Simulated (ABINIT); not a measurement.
HgS:

```
Hg S
1.0
     0.00000    2.92585    2.92585
     2.92585    0.00000    2.92585
     2.92585    2.92585    0.00000
Hg S
1 1
Cartesian
  0.0000 0.0000 0.0000
  4.3888 4.3888 4.3888
```

Measurements of this composition are mostly on another form, of space group No. 152.

Program: ABINIT 10.8.3 (patched build). Alike in all runs: task band structure; no spin polarisation; cell as given; k mesh 8 × 8 × 8; smearing fermi-dirac 0.05 eV.

Task: Order these runs on this cell by their pressure, lowest first.
A. level LDA-PZ; potentials or basis PseudoDojo NC SR LDA v0.4.1 standard; cutoff (eV) 816
B. level BLYP; potentials or basis PseudoDojo NC SR PBE v0.4.1 standard; cutoff (eV) 898
C. level PBEsol; potentials or basis PseudoDojo NC SR PBEsol v0.4.1 standard; cutoff (eV) 898

Result: A (-1.5 GPa), C (0.7 GPa), B (8.5 GPa).

Caveats: the potentials were made for another functional, which shifts forces and pressure (some runs).

Runs at the PBE level aren't shown here.

Wall times with 2 atoms in the input: LDA-PZ band structure, 2.8 min; BLYP band structure, 3.6 min; PBEsol band structure, 4.6 min. They ran on one thread of Arm Neoverse V1. Launch command: `abinit run.abi > log 2>&1`. This isn't a like-for-like benchmark. The hosts were shared with other jobs.
